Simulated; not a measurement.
**SrTa2O6: do the settings matter for the field gradients?**

Cell: a COD entry, atoms as given.

```cif
data_SrTa2O6
_symmetry_space_group_name_H-M 'Pnma'
_symmetry_Int_Tables_number 62
_cell_length_a 11.0130
_cell_length_b 7.6320
_cell_length_c 5.6210
_cell_angle_alpha 90.000
_cell_angle_beta 90.000
_cell_angle_gamma 90.000
loop_
_atom_site_label
_atom_site_type_symbol
_atom_site_symmetry_multiplicity
_atom_site_Wyckoff_symbol
_atom_site_fract_x
_atom_site_fract_y
_atom_site_fract_z
Sr Sr 4 c 0.9613 0.2500 0.4623
Ta Ta 8 d 0.1426 0.0042 0.0362
O13 O 4 c 0.3570 0.2500 0.4690
O17 O 8 d 0.2150 0.5490 0.3590
O25 O 8 d 0.9750 0.5330 0.2200
O33 O 4 c 0.3710 0.7500 0.6410
```

One atom of each set is listed.

Reference run. Method: Kohn–Sham DFT, PBE, plane waves and PAW, scalar-relativistic, 420 eV cutoff, Γ-centred 2×3×4 k-points, Fermi–Dirac smearing 0.02 eV.

**Question.** The input is changed as follows: `kpoints.mp_grid.shift`: not typed → [0.5, 0.5, 0.5]; `hamiltonian.xc`: pbe → revpbe. What happens to V_zz (10²¹ V/m²) and η?

**Answer.** 

```tsv
site	V_zz reference	η reference	V_zz changed	η changed
Sr	7.26	0.06	7.22	0.05
Ta	-9.90	0.28	-9.81	0.27
O13	-1.79	0.51	-1.89	0.61
O17	-2.05	0.55	-2.13	0.62
O25	-1.33	0.62	-1.41	0.52
O33	1.82	0.21	1.98	0.23
```

The largest change of V_zz is on O33, from 1.82 to 1.98. In per cent, |V_zz| changes by -1 on Sr, -1 on Ta, +4 to +9 on O (all sites that start above 0.5). SCF iterations: 8 and 9.

On the reference run: At this cell the PBE pressure is 6 GPa, so with PBE the cell would grow if it were relaxed. The largest force is 0.5 eV/Å, so the atoms aren't at the calculated equilibrium and relaxing them would move these values. Without spin–orbit coupling the gradients at and beside Ta can be off by some per cent, at some sites by more. With these PAW files V_zz is typically within 2 to 3 % of all-electron values, but misses above 10 % occur on Ta.

Timing: of two timed runs behind this (inputs of 36 atoms), the shorter took 14 s of wall time and the longer 35 s, on one thread of AMD EPYC 9R45 (Zen 5). Launch command: `dft run input.yaml --threads 1 --pin off --max-ram 3072MiB --backend cpu --events-out ev --progress --plain --runs-dir out`. The hosts were shared, so the times are rough. The program was a development build.
